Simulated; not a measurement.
# TaS2: the cost of one run

Computed with an electronic-structure code (DFT PBE+D3(BJ), scalar-relativistic, plane waves, PAW, unless a step's input says otherwise).

13 further runs of the same task are left out: 13 set aside as unsound or not needed.

### Step 1. The system as given

The structure is hexagonal, space group P6_3/mmc (No. 194). Conventional cell: a = 3.300 Å, b = 3.300 Å, c = 11.740 Å, α = 90.00°, β = 90.00°, γ = 120.00°. Ta (site symmetry -6m2) has 6 S at 2.47 Å as nearest neighbours. S (site symmetry 3m) is surrounded by 3 Ta at 2.47 Å.

Structure file:

```
CELL_PARAMETERS angstrom
3.30035 0.00000 0.00000
-1.65018 2.85819 0.00000
0.00000 0.00000 11.73985
ATOMIC_POSITIONS crystal
Ta 0.00000 0.00000 0.25000
Ta 0.00000 0.00000 0.75000
S 0.33333 0.66667 0.11659
S 0.66667 0.33333 0.61659
S 0.33333 0.66667 0.38341
S 0.66667 0.33333 0.88341
```

This cell was relaxed beforehand with the same method: volume 18.46 Å³/atom, gap on the mesh none (metal).

### Step 2. What is varied

The energy is mapped over volume and the cell's shape.

The axes are (1) volume per atom: 7 values from 16.24 to 20.67 Å³; (2) c/a of the conventional cell: 7 values from 3.153 to 4.013.

Nothing else is relaxed (fractional coordinates fixed). Energies count from the relaxed crystal. Points are written as (first, second).

### Step 3. Point (16.24 Å³, 3.557)

File input.yaml:

```yaml
crystal:
  lattice:
    - [3.1626615742, 0.0, 0.0]
    - [-1.5813307871, 2.7389452668, 0.0]
    - [0.0, 0.0, 11.2500559113]
  atoms:
    - { symbol: Ta, position: [0.0, 0.0, 0.25] }
    - { symbol: Ta, position: [0.0, 0.0, 0.75] }
    - { symbol: S, position: [0.3333333333, 0.6666666667, 0.1165932393] }
    - { symbol: S, position: [0.6666666667, 0.3333333333, 0.6165932393] }
    - { symbol: S, position: [0.3333333333, 0.6666666667, 0.3834067607] }
    - { symbol: S, position: [0.6666666667, 0.3333333333, 0.8834067607] }
basis:
  ecutwfc: 420
kpoints:
  mp_grid: { grid: [15, 15, 4] }
hamiltonian:
  xc: pbe
  dispersion: d3bj
scf:
  occupations: { method: gaussian, width: 0.15 }
output:
  forces: true
  stress: true
  eigenvalues: true
```

The run is started by

```
$ dft run input.yaml --threads 4 --pin off --max-ram 8192MiB --backend cpu --events-out ev --progress --plain --runs-dir out
```

Q: Estimate wall time and peak memory on 4 threads of Intel Xeon at 2.50GHz (Skylake/Cascade Lake), shared host.

About 11 s, with a peak of 0.54 GiB.
